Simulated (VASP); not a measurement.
Runs of VASP 6.6.1 on Ca3P2. All rows change the cell; the cell of one of them follows. Symmetry: P4/mmm, No. 123, tetragonal system. The conventional cell has a = 5.310 Å, b = 5.310 Å, c = 5.098 Å, α = 90.00°, β = 90.00°, γ = 90.00°. Ca (site symmetry 4/mmm) is surrounded by 2 P at 2.55 Å. Around Ca (site symmetry mmm) lie 2 P at 2.65 Å. P (site symmetry 4/mmm) has 12 Ca at 3.68 to 3.75 Å as nearest neighbours. P (site symmetry 4/mmm) is surrounded by 6 Ca at 2.55 to 2.65 Å. The cell comes from a database or a generator and needn't be the stable form of this composition.

```tsv
cell	further INCAR settings	gap on the mesh (eV)	pressure (GPa)
strain -0.0400 x Voigt [1, 0, 0, 0, 0, 0], atoms carried along	ALGO = Fast; EDIFF = 1e-06; NBANDS = 28	(c)	0.4
strain +0.0300 x Voigt [1, 0, 0, 0, 0, 0], atoms carried along	ALGO = Fast; EDIFF = 1e-06; NBANDS = 28	0.18	-2.3
strain +0.0200 x Voigt [1, 0, 0, 0, 0, 0], atoms carried along	ALGO = Fast; EDIFF = 1e-06; NBANDS = 28	0.22	-2.1
strain -0.0200 x Voigt [1, 0, 0, 0, 0, 0], atoms carried along	ALGO = Fast; EDIFF = 1e-07; NBANDS = 28	(a)	(b)
```

Alike in all rows: task single point; level PBEsol; potentials or basis VASP PAW PBE potentials, release 64 (Ca_sv, P); no spin polarisation; k mesh 6 × 6 × 6; cutoff (eV) 520; smearing gaussian 0.03 eV.

Q: Estimate the missing entries.

A: (a) 0.29; (b) -0.6; (c) 0.27.

Caveats: the PAW data sets were made with another functional, which shifts forces and pressure a little.

A k mesh can miss the band edges.

Run times: 4 timed runs behind this (PBEsol single point; inputs of 5 atoms) took 91 s to 2.3 min of wall time each, on one MPI rank of Intel Xeon 6975P-C (Granite Rapids). Launch command: `mpirun -np 1 vasp_std > vasp.out`. The hosts were shared with other jobs, which can slow a run.
